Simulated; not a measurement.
**33S nuclear quadrupole resonance in P4S5**

Cell: a Materials Project structure (computed, not necessarily an observed phase), taken as it stands.

Space group P2_1 (No. 4); a = 6.5535, b = 11.1622, c = 6.9014 Å, β = 111.72°.

| site | Wyckoff | site symmetry | x | y | z |
| --- | --- | --- | --- | --- | --- |
| P1 | 2a | 1 | 0.3183 | 0.0080 | 0.6040 |
| P3 | 2a | 1 | 0.5386 | 0.1345 | 0.5139 |
| P5 | 2a | 1 | 0.2497 | 0.2584 | 0.4355 |
| P7 | 2a | 1 | 0.5209 | 0.2375 | 0.9460 |
| S9 | 2a | 1 | 0.3712 | 0.0671 | 0.9111 |
| S11 | 2a | 1 | 0.7467 | 0.2053 | 0.7928 |
| S13 | 2a | 1 | 0.2869 | 0.3449 | 0.7168 |
| S15 | 2a | 1 | 0.0446 | 0.1089 | 0.3913 |
| S17 | 2a | 1 | 0.1578 | 0.3744 | 0.2118 |

One atom of each set is listed.

All values are calculated (DFT, PBE, plane waves and PAW, scalar-relativistic, 420 eV cutoff, Γ-centred 5×3×5 k-points, Fermi–Dirac smearing 0.05 eV), not measured.

33S: I = 3/2, Q = -69.40 mb (year-2017 value). Static lattice, zero field.

**Question.** Predict the zero-field 33S lines of each site.

**Answer.** For I = 3/2 there is one line, ν = (|C_Q|/2)(1 + η²/3)^½.

```tsv
site	atoms	V_zz (10²¹ V/m²)	C_Q (MHz)	η	line frequencies (MHz)
S9	2	-18.84	31.6	0.70	17.1
S11	2	-18.90	31.7	0.81	17.5
S13	2	-19.73	33.1	0.58	17.5
S15	2	-18.04	30.3	0.62	16.1
S17	2	17.16	-28.8	0.22	14.5
```

At S9, S13 and S15 V_zz stands upright on the plane of its two bonds (within 5°) in each case. At S17 V_zz points along its bond to P (within 1°).

The largest force is 0.5 eV/Å, so the atoms aren't at the calculated equilibrium and relaxing them would move these values.

A run of the calculation behind this (18 atoms in its input) needed 66 s of wall time on one thread of Intel Xeon 6975P-C (Granite Rapids). Command: `dft run input.yaml --threads 1 --pin off --max-ram 2560MiB --backend cpu --events-out ev --progress --plain --runs-dir out`. The host was shared, so the time is rough. The program was a development build.
